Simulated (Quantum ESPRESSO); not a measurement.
Crystal: BeSe.

```xyz
2
Lattice="0.0000 2.5350 2.5350 2.5350 0.0000 2.5350 2.5350 2.5350 0.0000" Properties=species:S:1:pos:R:3 pbc="T T T"
Se    3.8025    3.8025    3.8025
Be    0.0000    0.0000    0.0000
```

Base run:

- Program: Quantum ESPRESSO 7.5
- Functional: PBE
- Potentials or basis: GBRV 1.5 PBE
- Cutoff: 612 eV
- Density cutoff: 4898 eV
- k mesh: 6 × 6 × 6, shifted
- Occupations: fermi-dirac, width 0.05 eV
- Spin: no spin polarisation

Its results: pressure 5.6 GPa; electronic dielectric tensor (diagonal) 6.09.

Question: After a change of settings the same cell gave: pressure 0.7 GPa; electronic dielectric tensor (diagonal) 6.14. Which change was it?
A. functional from PBE to BLYP
B. functional from PBE to WC
C. functional from PBE to AM05
D. functional from PBE to LDA; potentials or basis from GBRV 1.5 PBE to GBRV 1.5 LDA

Answer: D.

Caveats: the cell is more than 3 GPa from zero pressure, which shifts response properties (some runs).

Cost: 6 timed runs behind this (inputs of 2 atoms) took 2.1 to 2.3 min of wall time each (median 2.2 min), on one thread of Intel Xeon at 2.5 GHz (Skylake/Cascade Lake). The hosts were shared, so the times are rough.
